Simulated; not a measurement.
**NbRh: compression at zero temperature**

One table from this session's results is given with a row withheld; the runs are named, their logs left out.

Program: an electronic-structure code. Level of theory: DFT PBEsol, scalar-relativistic, plane waves, PAW. These are calculated values, not measurements.

2 further runs of the same task are left out: 2 set aside as unsound or not needed.

## The system as given

The structure is orthorhombic, space group Pmma (No. 51). The conventional cell has a = 4.517 Å, b = 2.803 Å, c = 4.864 Å, α = 90.00°, β = 90.00°, γ = 90.00°. Around Nb (site symmetry mm2) lie 8 Rh at 2.72 to 2.84 Å and 4 Nb at 2.80 to 2.95 Å. Around Rh (site symmetry mm2) lie 8 Nb at 2.72 to 2.84 Å and 4 Rh at 2.80 to 2.90 Å.

Structure file:

```cif
data_structure
_symmetry_space_group_name_H-M 'P 1'
_symmetry_Int_Tables_number 1
_cell_length_a 4.5170
_cell_length_b 2.8030
_cell_length_c 4.8643
_cell_angle_alpha 90.000
_cell_angle_beta 90.000
_cell_angle_gamma 90.000
_cell_volume 61.59
loop_
_atom_site_label
_atom_site_type_symbol
_atom_site_fract_x
_atom_site_fract_y
_atom_site_fract_z
_atom_site_occupancy
Nb1 Nb 0.25000 0.00000 0.19509 1
Nb2 Nb 0.75000 0.00000 0.80491 1
Rh1 Rh 0.25000 0.50000 0.68668 1
Rh2 Rh 0.75000 0.50000 0.31332 1
```

This cell was relaxed beforehand with the same method: volume 15.40 Å³/atom, gap on the mesh none (metal).

Set-up of the first run:

Contents of input.yaml:

```yaml
crystal:
  lattice:
    - [4.5461937978, 0.0, 0.0]
    - [0.0, 2.8210900347, 0.0]
    - [0.0, 0.0, 4.8956974239]
  atoms:
    - { symbol: Nb, position: [0.25, 0.0, 0.195086767] }
    - { symbol: Nb, position: [0.75, 0.0, 0.804913233] }
    - { symbol: Rh, position: [0.25, 0.5, 0.6866780074] }
    - { symbol: Rh, position: [0.75, 0.5, 0.3133219926] }
basis:
  ecutwfc: 420
kpoints:
  mp_grid: { grid: [10, 16, 10] }
hamiltonian:
  xc: pbesol
scf:
  occupations: { method: gaussian, width: 0.1 }
output:
  forces: true
  stress: true
  eigenvalues: true
  write_density: true
  write_potential: true
  elf: true
  volumetric_format: npy
relax:
  adjacent_minimum: "off"
  f_tol: 0.008
  max_steps: 50
  cell: { stress_tol: 0.08, p_target: -2.0 }
```

On the command line:

```console
dft run input.yaml --threads 1 --pin off --max-ram 2560MiB --backend cpu --events-out ev --progress --plain --runs-dir out
```

Among the steps run: -2 GPa; Relaxing at 2 GPa; 5 GPa; Target pressure 10 GPa; Target pressure 20 GPa; Relaxing at 40 GPa.

One of the session's tables, all rows but one given; the rest of the session is left out.

Lengths are those of the vectors of the cell that was run:

```
P (GPa)  V (Å³/atom)  a (Å)  b (Å)  c (Å)  ΔH (eV/atom)
     -2        15.53  4.530  2.811  4.879        -0.193
      0        15.40  4.517  2.803  4.864         0.000
      2        15.27  4.504  2.796  4.851         0.191
      5        15.09  4.487  2.785  4.832         0.476
     10            ?      ?      ?      ?             ?
     20        14.33  4.411  2.737  4.748         1.851
     40        13.56  4.330  2.687  4.662         3.589
```

Estimate the missing values for P (GPa) = 10.

Worked estimate for «V (Å³/atom)». A straight line through the neighbours (5, 15.09) and (20, 14.33) gives 15.09 + (14.33 − 15.09) × (10 − 5) / (20 − 5) = 14.84; a parabola fitted to 4 rows on both sides gives 14.82.

The run gave: V (Å³/atom): 14.81; a (Å): 4.460; b (Å): 2.768; c (Å): 4.801; ΔH (eV/atom): 0.942. In «V (Å³/atom)» the line misses by +0.03 and the parabola by +0.01.

ΔH is E + PV over the energy at zero pressure; a, b and c are the vectors of the computed cell. 

Timing: 7 timed runs behind this (inputs of 4 atoms) took 65 s to 1.8 min of wall time each (median 80 s), on one thread of Intel Xeon 6975P-C (Granite Rapids) or virtual AMD Turin (Zen 5). Of these: PBEsol cell relaxation, 1.8 min. The hosts were shared, so the times are rough. The program was a development build.
